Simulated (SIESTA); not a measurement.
ThSb:

```
Th Sb
1.0
     0.00000    3.15900    3.15900
     3.15900    0.00000    3.15900
     3.15900    3.15900    0.00000
Th Sb
1 1
Direct
  0.00000 0.00000 0.00000
  0.50000 0.50000 0.50000
```

- Program: SIESTA 5.4.2
- Task: relaxation of cell and atoms
- Functional: PBE
- Potentials or basis: PseudoDojo 0.4 standard with unnamed-code NC actinides (PBE files)
- Basis: TZDP (energy shift 0.003 Ry; two zetas on semicore shells)
- Grid cutoff: 800 Ry
- Energy shift: 0.003 Ry
- k mesh: 5 × 5 × 5
- Occupations: fermi-dirac, width 0.05 eV
- Spin: no spin polarisation

At the start: pressure 5.0 GPa; volume 31.52 Å³/atom.

Problem. Where does the relaxation end?

Solution. Over 4 steps the energy falls by 25.7 meV/atom and the volume is 33.20 Å³/atom (+5.3 %); space group Fm-3m (No. 225, to 0.05 Å).

Step by step:
```csv
step,energy change (eV),largest force (eV/Å),pressure (GPa),volume (Å³)
1,0.0000,0.0000,4.96,63.05
2,-0.0091,0.0000,4.51,63.35
3,-0.0513,0.0000,-0.28,66.67
4,-0.0514,0.0000,0.08,66.40
```

Final structure:
```xyz
2
Lattice="0.0001 3.2141 3.2141 3.2141 0.0001 3.2141 3.2141 3.2141 0.0001" Properties=species:S:1:pos:R:3 pbc="T T T"
Th    0.0000    0.0000    0.0000
Sb    3.2142    3.2142    3.2142
```

Caveat: short orbitals over semicore shells can move pressures by several GPa; the basis of atomic orbitals isn't converged, which shifts pressures, moduli and gaps.

Cost: a run of the PBE cell relaxation behind this (2 atoms in its input) took 8.1 min of wall time on one thread of Arm Neoverse V2. The command was `siesta ThSb.fdf > ThSb.out 2>&1`. The host was shared with other jobs, which can slow a run.
